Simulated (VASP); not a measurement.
The system is ZrW2.

```
W Zr
1.0
     0.00000    3.81500    3.81500
     3.81500    0.00000    3.81500
     3.81500    3.81500    0.00000
W Zr
4 2
Direct
  0.12500 0.62500 0.12500
  0.12500 0.12500 0.62500
  0.62500 0.12500 0.12500
  0.12500 0.12500 0.12500
  0.75000 0.75000 0.75000
  0.50000 0.50000 0.50000
```

- Program: VASP 6.6.1
- Task: single point
- Functional: PBE
- Potentials or basis: VASP PAW PBE potentials, release 64 (W_sv, Zr_sv)
- Cutoff: 520 eV
- k mesh: 6 × 6 × 6
- Occupations: fermi-dirac, width 0.05 eV
- Spin: no spin polarisation

On this cell: pressure 2.2 GPa; largest force zero by symmetry; band gap on the k mesh none (metal or under the smearing width).

The same run follows on a disturbed copy (atoms moved at random, drawn with an rms of 0.05 Å):

```
W Zr
1.0
     0.00000    3.81500    3.81500
     3.81500    0.00000    3.81500
     3.81500    3.81500    0.00000
W Zr
4 2
Direct
  0.12906 0.62661 0.11724
  0.12936 0.13475 0.61747
  0.61123 0.12949 0.12823
  0.12690 0.12374 0.14012
  0.74562 0.74544 0.75635
  0.49134 0.50334 0.49294
```

Question: What changes?

Answer: The energy (extrapolated to zero smearing) moves by +39.1 meV/atom; pressure 3.3 GPa; largest force 2.386 eV/Å; band gap on the k mesh none (metal or under the smearing width).

Forces on the atoms (eV/Å):
```
W    1.036 -0.548  0.166
W    1.009  0.684 -1.328
W   -1.089  1.302  1.475
W   -1.143 -1.915 -0.848
Zr  -0.050 -0.220  0.363
Zr   0.237  0.697  0.172
```

Stress tensor (GPa, compression positive):
```
3.25 0.04 0.06
0.04 3.20 0.25
0.06 0.25 3.34
```

Cost: of two timed runs behind this (PBE single point; inputs of 6 atoms), the shorter took 1.8 min of wall time and the longer 13 min, on one MPI rank of Intel Xeon Platinum 8375C (Ice Lake). Launch command: `mpirun -np 1 vasp_std > vasp.out`. The hosts were shared with other jobs, which can slow a run.
